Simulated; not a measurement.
# Convergence of TiHg

```
Ti Hg
1.0
     3.00900    0.00000    0.00000
     0.00000    3.00900    0.00000
     0.00000    0.00000    4.04100
Ti Hg
1 1
Cartesian
  1.5045 1.5045 2.0205
  0.0000 0.0000 0.0000
```

Atoms are numbered in the order listed.

The cell is COD entry 1522697, as deposited and not checked against the literature; nothing was relaxed.

No spin–orbit coupling, which matters for the heavy atoms here.

Method: DFT, PBE, PAW with the program's default frozen-core files, scalar-relativistic.

Sampling and basis: a Γ-centred 14×14×10 k mesh, Fermi–Dirac smearing of 0.08 eV, cutoff 420 eV, no spin polarisation. One setting is then changed at a time.

P includes the program's estimate of the Pulay (finite-basis) term, listed apart; without it the pressure would be far more sensitive to the cutoff.

```tsv
PAW cutoff (eV)	free energy less the base's (meV/atom)	P (GPa)	Pulay term in P (GPa)	Vzz Hg2 (10²¹ V/m²)
420 (base)	0.0	2.80	0.04	-20.32
150	40928	-37.11	1072.55	-9.61
250	1196	2.34	70.50	-18.60
350	7.4	2.83	1.01	-20.23
600	-1.6	2.80	0.01	-20.29
800	-1.8	2.79	0.00	-20.30
```

Run times: 6 timed runs behind this (inputs of 2 atoms) needed 2.4 to 22 s of wall time each (median 3.6 s), on one thread of AMD EPYC 9R45 (Zen 5) or Arm Neoverse V1. The hosts were shared, so the times are rough. The program was a development build.
